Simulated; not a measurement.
Crystal: ZrO2.

```
Zr O
1.0
     3.59610    0.00000    0.00000
     0.00000    3.59610    0.00000
     0.00000    0.00000    5.17700
Zr O
2 4
Cartesian
  1.7980 1.7980 2.5885
  0.0000 0.0000 0.0000
  1.7980 0.0000 4.1261
  1.7980 0.0000 1.5376
  0.0000 1.7980 3.6394
  0.0000 1.7980 1.0509
```

| Property | Result |
| --- | --- |
| Program | unnamed code |
| Task | relaxation of cell and atoms |
| Functional | BLYP |
| Dispersion | D3(BJ) |
| Potentials or basis | built-in PAW |
| Cutoff | 420 eV (not typed: the program's choice for these potentials) |
| k mesh | 7 × 7 × 5 |
| Occupations | fermi-dirac, width 0.05 eV |
| Spin | no spin polarisation |

At the start: volume 11.16 Å³/atom.

Task: How do energy, volume and symmetry change on relaxing?

Result: It ends after 8 steps and the volume is 11.38 Å³/atom (+2.0 %); space group P4_2/nmc (No. 137, to 0.05 Å).

Step by step:
| step | energy change (eV) | largest force (eV/Å) | volume (Å³) |
| --- | --- | --- | --- |
| 1 | 0.0000 | 0.0068 | 66.95 |
| 2 | -0.0035 | 0.0891 | 68.20 |
| 3 | -0.0055 | 0.0482 | 68.12 |
| 4 | -0.0069 | 0.0095 | 68.22 |
| 5 | -0.0070 | 0.0006 | 68.21 |
| 6 | -0.0150 | 0.0013 | 68.21 |
| 7 | -0.0147 | 0.0002 | 68.29 |
| 8 | -0.0151 | 0.0003 | 68.29 |

Final structure:
```yaml
crystal:
  lattice:
    - [3.61086, 0.00000, 0.00000]
    - [0.00000, 3.61086, 0.00000]
    - [0.00000, 0.00000, 5.23741]
  atoms:
    - { symbol: Zr, position: [0.50000, 0.50000, 0.50000] }
    - { symbol: Zr, position: [0.00000, 0.00000, 0.00000] }
    - { symbol: O, position: [0.50000, 0.00000, 0.80222] }
    - { symbol: O, position: [0.50000, 0.00000, 0.30222] }
    - { symbol: O, position: [0.00000, 0.50000, 0.69778] }
    - { symbol: O, position: [0.00000, 0.50000, 0.19778] }
```

Caveat: the plane-wave basis is chosen anew once the cell has moved, so the energies of steps on either side of that aren't comparable; the pressure holds a Pulay correction of +0.9 GPa for the finite cutoff; the PAW data sets come from PBE, with cores solved anew for the run's functional, which leaves a small shift of forces and pressure.

The BLYP+D3(BJ) cell relaxation behind this (6 atoms in its input) took 16 s (wall time) on 2 threads of Arm Neoverse V1, with a peak memory of 0.37 GiB. The command was `dft run input.yaml --threads 2 --pin off --max-ram 5632MiB --backend cpu --events-out ev --progress --plain --runs-dir out`. The host was shared, so the time is rough. The program was a development build.
